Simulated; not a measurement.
# Ta: relaxed, then solved by several methods

Aim: relax Ta, then solve it with and without frozen cores. The runs shown use PAW, LAPW and crystal datasets. Its runs: relaxed (PAW); the reference run (LAPW, PAW and crystal datasets).

Computed with an electronic-structure code (DFT r²SCAN, with the methods named in each step, unless a step's input says otherwise).

## (1) The system as given

It takes space group Im-3m (No. 229, cubic). Conventional cell: a = 3.306 Å, b = 3.306 Å, c = 3.306 Å, α = 90.00°, β = 90.00°, γ = 90.00°. Around Ta (site symmetry m-3m) lie 8 Ta at 2.86 Å.

Coordinates:

```
CELL_PARAMETERS angstrom
-1.65290 1.65290 1.65290
1.65290 -1.65290 1.65290
1.65290 1.65290 -1.65290
ATOMIC_POSITIONS crystal
Ta 0.00000 0.00000 0.00000
```

## (2) Relaxed, PAW

Input file input.yaml:

```yaml
crystal:
  lattice:
    - [-1.6529, 1.6529, 1.6529]
    - [1.6529, -1.6529, 1.6529]
    - [1.6529, 1.6529, -1.6529]
  atoms:
    - { symbol: Ta, position: [0.0, 0.0, 0.0] }
kpoints:
  mp_grid: { grid: [22, 22, 22] }
scf:
  occupations: { method: fermi_dirac, width: 0.05 }
hamiltonian:
  xc: r2scan
  pseudopotentials: { kind: paw }
output:
  forces: true
  stress: true
  write_density: true
  write_potential: true
  elf: true
  volumetric_format: npy
relax:
  f_tol: 0.003
  max_steps: 80
  cell: {}
```

Launch:

```sh
dft run input.yaml --threads 1 --pin off --max-ram 3072MiB --backend cpu --events-out ev --progress --plain --runs-dir out
```

After this run come: The relaxed cell, LAPW; The relaxed cell, PAW; The relaxed cell, crystal datasets.

**Question.** What will these runs give? Wanted: volume, relaxed; gap.

**Answer**, as computed:

```
             quantity                  value
volume, relaxed (PAW)  18.068 Å³/atom, Im-3m
           gap (LAPW)                   none
```

In words: Relaxing changes the volume by +0.0 %, to 18.07 Å³/atom. The count of 43 electrons in bands leaves a band partly filled, so there is no gap. PAW lies +0.11 GPa from LAPW in pressure. Spin-orbit coupling is left out, though the cell holds Ta; in elements this heavy it can shift bands and gaps by tenths of an eV.

Cost: 4 timed runs behind this took 7.8 to 66 s of wall time each, on one thread of Intel Xeon Platinum 8259CL (Skylake/Cascade Lake). The hosts were shared, and the program was a development build.
